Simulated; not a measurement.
# GdSF: what the numbers say

**The experiment.** The Crystallography Open Database holds a cell as deposited of tetragonal GdSF (space group P4/nmm), temperature not stated (2001): a, c = 3.830, 6.853 Å, 16.75 Å³/atom.

Method: HSE06, scalar-relativistic; collinear spin; PAW, 420 eV, 4×4×4 k-mesh, Gaussian smearing of 0.05 eV. The datasets are the program's generated set soft_2.

The chain of runs began from a cell as deposited in COD, expanded in volume.

The relaxed structure (symmetry read at 0.01 Å). It takes space group P4/nmm (No. 129, tetragonal). The conventional cell has a = 3.832 Å, b = 3.832 Å, c = 6.885 Å, α = 90.00°, β = 90.00°, γ = 90.00°. Around Gd (site symmetry 4mm) lie 4 F at 2.49 Å and 5 S at 2.84 to 2.85 Å. Around S (site symmetry 4mm) lie 5 Gd at 2.84 to 2.85 Å and 4 F at 3.11 Å. F (site symmetry -4m2) is surrounded by 4 Gd at 2.49 Å and 4 F at 2.71 Å. (Neighbours are counted to 15 % beyond the shortest distance.)

A non-hydrostatic stress of up to 0.2 GPa remains in this cell.

Question: Should it be a metal or an insulator?

Answer: Formal charges Gd³⁺, S²⁻, F⁻ leave Gd³⁺ with an open 4f⁷ shell. A part-filled shell gives a gap only if something splits it: here on each such atom exchange fills one spin channel and leaves the other empty, so the half-filled shell acts almost as a closed one, and the gap is 1.88 eV.

Question: What kind of gap is it?

Answer: It is direct, 1.88 eV. Within 0.6 eV of the edges the projected states are 88 % S 3p at the top of the valence band and 97 % Gd 5d at the bottom of the conduction band. Crossing the gap moves an electron from the anion's filled p shell to the metal's empty orbitals, as in polar semiconductors.

Question: What moment should the f shell carry?

Answer: Hund's first rule gives Gd³⁺ with 7 f electrons 7 unpaired spins, a spin moment of 7 μB; the run has 6.94 μB on Gd (atomic spheres) and 7.05 f electrons on orthogonalised orbitals. The moment is close to the ion's, so in this run the shell is localised and nearly fully polarised.

Question: How stiff is it, in energy terms?

Answer: B0·V0 = 109.3 GPa × 16.85 Å³ = 11.49 eV/atom sets the scale: near the minimum ΔE ≈ ½ B0 V0 x², with x = V/V0 − 1, and a pressure of 1.1 GPa squeezes the volume by about 1 %. At the ends of the curve: x = −4.0 % predicts 9.2 meV/atom and the run gives 9.9; x = +4.0 % predicts 9.2 meV/atom and the run gives 8.6. The lopsidedness is anharmonic: atoms resist being pushed together more than being pulled apart.

All results together:

* Volume: 16.85 Å³/atom
* Band gap: 1.88 eV
* Smallest direct gap: 1.88 eV (over both spins)
* Magnetic state: ferromagnetic (the only order tried)
* Site spin moments: Gd 6.94 μB
* Spin moment of the cell: 14.00 μB
* f electrons (orthogonalised atomic orbitals): Gd 7.05
* Bulk modulus (Birch–Murnaghan): 109 GPa
* Pressure derivative B0′: 4.2

**Comparison.** The computed cell (3.832, 6.885 Å, 16.85 Å³/atom) differs from the database's by +0.6 % in volume, about +0.2 % in length. The static lattice lacks zero-point motion and thermal expansion, roughly 0.7 to 1.7 % in volume at 300 K (room temperature assumed) by Grüneisen's rule, γ·3k_BT/(B0·V0) with γ of 1 to 2.5, so this level's own overestimate is larger than the figure, nearer 1.3 to 2.3 %.

Under the hybrid only the volume was relaxed: the cell's shape and the atoms' positions come from a cheaper relaxation on a coarse mesh. These numbers lack spin–orbit coupling. The run wasn't fully tested for a lower electronic state. Pressures of hybrids are less tightly converged. Site moments are of spin, integrated over atomic spheres. Only parallel moments were tried, so the real magnetic order may be another.

Run times: 5 of the runs behind this (HSE06 single point; inputs of 6 atoms) needed 80 s to 9.9 min of wall time each (median 84 s), on 4 threads of Arm Neoverse V1. Launch command: `dft run input.yaml --threads 4 --pin off --max-ram 8192MiB --backend cpu --events-out ev --progress --plain --runs-dir out`. The hosts were shared, and the program was a development build.
